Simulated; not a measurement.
# CsH: enthalpy under pressure, worked through

Theory: DFT PBEsol, scalar-relativistic, plane waves, PAW. Settings: 420 eV cutoff, 8×8×8 k-mesh, Gaussian smearing of 0.02 eV, no spin polarisation.

Starting point, cell and atoms relaxed:

```yaml
crystal:
  lattice:
    - [0.00000, 3.12515, 3.12515]
    - [3.12515, 0.00000, 3.12515]
    - [3.12515, 3.12515, 0.00000]
  atoms:
    - { symbol: Cs, position: [0.00000, 0.00000, 0.00000] }
    - { symbol: H, position: [0.50000, 0.50000, 0.50000] }
```

Cell and atoms were relaxed at each target pressure within the start's symmetry (Fm-3m), at zero temperature; other phases can be more stable under pressure. H = E + PV with P the target; E is the free energy at the smearing used, whose derivative the pressure is, per atom and counted from zero pressure. The mesh named is that at zero pressure; some other pressures ran on another.

Spin-orbit coupling is left out, which matters for the bands and energies of heavy elements.

| P (GPa) | V (Å³/atom) | E − E0 (meV) | H − H0 (meV) |
| --- | --- | --- | --- |
| 0 | 30.522 | 0.0 | 0.0 |
| 1 | 28.029 | 7.7 | 182.6 |
| 4 | 23.792 | 69.7 | 663.7 |
| 12 | 18.726 | 303.4 | 1705.9 |
| 25 | 15.297 | 680.7 | 3067.7 |
| 50 | 12.422 | 1320.3 | 5197.1 |
| 90 | 10.299 | 2212.6 | 7998.0 |

Question: Thermodynamics gives dH/dP = V along a relaxed path. Integrate V over P by the trapezoid rule and compare with the computed enthalpies.

Answer: With 1 eV/Å³ = 160.22 GPa, each step adds the mean volume times ΔP / 160.22:
| P (GPa) | ∫V dP (meV) | H − H0 (meV) | difference (meV) |
| --- | --- | --- | --- |
| 1 | 182.7 | 182.6 | 0.1 |
| 4 | 667.9 | 663.7 | 4.2 |
| 12 | 1729.4 | 1705.9 | 23.5 |
| 25 | 3109.7 | 3067.7 | 42.0 |
| 50 | 5272.3 | 5197.1 | 75.3 |
| 90 | 8108.7 | 7998.0 | 110.7 |

V(P) curves upward, so the trapezoid rule runs high; integrating a smooth curve through the same points puts that excess at about 105.5 meV at 90 GPa, against the 110.7 meV found. What is left comes from the shape of V(P) between points this far apart, and from the mesh, the smearing and the stress tolerance.

Question: At 90 GPa, how much of the enthalpy change is stored energy and how much is the PV term?

Answer: E rises by 2213 meV/atom and PV is 90 × 10.299 / 160.22 = 5785 meV/atom, so PV makes 72 % of ΔH. So between rival structures at high pressure a small difference in volume can outweigh the difference in energy: 1 % of this volume is worth 57.9 meV/atom at this pressure.

Question: What bulk modulus do the lowest pressures give?

Answer: From the pressures that the runs reached, -0.98 GPa (34.531 Å³) and 1.03 GPa (28.029 Å³), B = −ΔP/Δln V = 2.01 / 0.2086 = 10 GPa, a mean over that range. Where layers or molecules are held by dispersion forces, this functional describes the zero-pressure volume and B poorly.

Question: The gap is 2.220 eV at -0.98 GPa and 1.919 eV at 1.03 GPa. What pressure coefficient and volume deformation potential follow?

Answer: dE_g/dP = -149.9 meV/GPa, and a_V = dE_g/d ln V = −B dE_g/dP = 1.44 eV. A gap that closes or barely moves under pressure is usual where the conduction edge lies away from the zone centre, has d character, or where the bands broaden faster than they shift. If the edges move to other points of the zone within the range, this is a mean of two slopes. Gaps are Kohn–Sham gaps over the whole zone.

Cost: 14 of the runs behind this (inputs of 2 atoms) took 3.4 to 28 s of wall time each (median 8 s), on one thread (processor not recorded). For example: PBEsol cell relaxation, 10 s. The program was a development build.
